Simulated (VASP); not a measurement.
Wanted: the native input for a VASP 6.6.1 run.

```
Task                   : single point
Functional             : PBEsol
Potentials or basis    : VASP PAW PBE potentials, release 64 (Tl_d, F)
Cutoff                 : 520 eV
k mesh                 : 8 × 8 × 8
Occupations            : gaussian, width 0.05 eV
Spin                   : no spin polarisation
Dipole correction      : no
Further INCAR settings : ALGO = Fast; EDIFF = 1e-06; NBANDS = 17
```

The structure of TlF lies in POSCAR:

```
TlF
1.0
    0.0000000000      2.7475000000      3.0400000000
    2.5900000000      0.0000000000      3.0400000000
    2.5900000000      2.7475000000      0.0000000000
Tl F
1 1
Direct
    0.0000000000      0.0000000000      0.0000000000
    0.5000000000      0.5000000000      0.5000000000
```

The input as run:

INCAR

```
SYSTEM = TlF
PREC     = Accurate       ! precision mode
ENCUT    = 520            ! plane-wave cutoff, eV
EDIFF    = 1E-6           ! SCF threshold, eV
ISMEAR   = 0              ! smearing method
SIGMA    = 0.05           ! smearing width, eV
LREAL    = .FALSE.        ! projectors in reciprocal space
LASPH    = .TRUE.         ! aspherical terms in the spheres
NELM     = 100            ! most SCF steps
ALGO     = Fast           ! electronic algorithm
ISIF     = 2              ! what is computed and relaxed
LWAVE    = .FALSE.        ! write WAVECAR
LCHARG   = .FALSE.        ! write CHGCAR
GGA      = PS             ! functional
NBANDS   = 17             ! bands
```

KPOINTS

```
Automatic mesh
0
G
  8 8 8
  0 0 0
```

Potentials or basis: VASP PAW PBE potentials, release 64 (Tl_d, F).

Launch:

```bash
$ cat potpaw_PBE.64/Tl_d/POTCAR potpaw_PBE.64/F/POTCAR > POTCAR
$ mpirun -np 1 vasp_std > vasp.out
```

Results of the run:

- Pressure: 0.5 GPa
- Band gap on the k mesh: 1.81 eV, direct

Caveat: the PAW data sets were made with another functional, which shifts forces and pressure a little; spin-orbit coupling is left out, which as a rule narrows the gap of such compounds by several tenths of an eV.

Run time: 72 s on 1 thread of Intel(R) Xeon(R) Platinum 8488C (Sapphire Rapids) (shared host), peak memory 0.21 GiB.
